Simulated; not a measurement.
Polymorphs of RhCl3

The calculation used DFT PBE, scalar-relativistic, plane waves, PAW. Settings: cutoff 420 eV, Γ-centred meshes no coarser than 0.19 Å⁻¹ for metals and 0.3 Å⁻¹ for insulators (2π included), Gaussian smearing.

These are static lattice energies at zero pressure. The comparison covers the computed candidates alone. The k mesh leaves about 4 meV/atom of noise in metals. Weakly bound directions are ill-defined at this level, which has no dispersion term (RhCl3 C2/m). Magnetic atoms first started from parallel or listed moments, and other orders weren't tried. A dash marks a run without spin. The functional can misorder magnetic and non-magnetic phases.

```
#       started from      space group  atoms  V (Å³/atom)  ΔE (meV/atom)  gap on mesh (eV)  net m per atom / largest site m (μB)
1      database cell    C2/m (No. 12)      8         26.4              0              1.52                                     -
2          ReO3 type  Pm-3m (No. 221)      4         27.5            441              0.00                           0.36 / 0.87
3           A15 type  Pm-3n (No. 223)      8         19.5           1274              0.00                           0.72 / 2.12
4  Cu3Au (L1_2) type  Pm-3m (No. 221)      4         20.2           1460              0.00                           1.00 / 2.14
```

The lowest structure: Space group C2/m (No. 12), monoclinic, a = 6.075 Å, b = 10.524 Å, c = 6.880 Å, β = 106.5°. Rh has 6 Cl at 2.36 Å; Cl on Wyckoff site i (2 atoms of the primitive cell) is coordinated by 2 Rh at 2.36 Å; Cl on Wyckoff site j (4 atoms of the primitive cell) has 2 Rh at 2.36 Å. Its energy against the elements is -0.684 eV/atom. Energies over the elements count from the lowest elemental structures computed at the same level (Cl₂ as a molecule), with no empirical corrections.

```cif
data_structure
_symmetry_space_group_name_H-M 'C2/m'
_symmetry_Int_Tables_number 12
_cell_length_a 6.0755
_cell_length_b 10.5237
_cell_length_c 6.8800
_cell_angle_alpha 90.000
_cell_angle_beta 106.479
_cell_angle_gamma 90.000
_cell_volume 421.82
loop_
_atom_site_label
_atom_site_type_symbol
_atom_site_symmetry_multiplicity
_atom_site_Wyckoff_symbol
_atom_site_fract_x
_atom_site_fract_y
_atom_site_fract_z
_atom_site_occupancy
Rh1 Rh 4 g 0.00000 0.16669 0.00000 1
Cl1 Cl 4 i 0.20967 0.00000 0.19841 1
Cl2 Cl 8 j 0.25925 0.17703 0.80158 1
```

The second: Space group Pm-3m (No. 221), cubic, a = 4.790 Å. Rh has 6 Cl at 2.39 Å; around Cl lie 2 Rh at 2.39 Å.

Time and hardware: 8 of the runs behind this took 2.7 s to 2.6 min of wall time each (median 22 s), on 1 to 4 threads of Arm Neoverse V1 or Intel Xeon 6975P-C (Granite Rapids), where recorded. Of these: PBE relaxation (2 atoms), 20 s on one thread; PBE cell relaxation (5 runs), 10 s to 2.6 min each on 1 to 4 threads. Launch command of the longest: `dft run input.yaml --threads 1 --pin off --max-ram 2560MiB --backend cpu --events-out ev --progress --plain --runs-dir out`. The times give a sense of scale, and aren't a controlled comparison. Some hosts were shared, and the program was a development build.
